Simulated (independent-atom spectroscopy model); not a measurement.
**Li₈PbO₆: ion backscattering**

Material: Li₈PbO₆, density 4.297 g/cm³ (from a cell in the Crystallography Open Database). Calculated for a thin film: kinematic factor at the mean atomic weight, Rutherford cross section in the laboratory frame with L'Ecuyer screening, area = atoms × cross section. Energy loss, isotope splitting and nuclear resonances are left out, resolution is ideal, and atoms about as light as the ion give no peak.

Conditions: 0.2 MeV ¹H ions, scattering angle 170°.

| energy (keV) | assignment | relative intensity | kinematic factor | cross section (b/sr) |
| --- | --- | --- | --- | --- |
| 111.9 | Li | 1.1 | 0.5597 | 0.284 |
| 155.7 | O | 6.2 | 0.7786 | 2.08 |
| 196.2 | Pb | 100.0 | 0.9809 | 202 |

**Question.** How do the shares of the listed intensity compare with the atomic fractions?

**Answer.** Pb: 93.2 % of the intensity, 6.7 % of the atoms; O: 5.8 % of the intensity, 40.0 % of the atoms; Li: 1.0 % of the intensity, 53.3 % of the atoms. The Rutherford cross section grows roughly as Z².
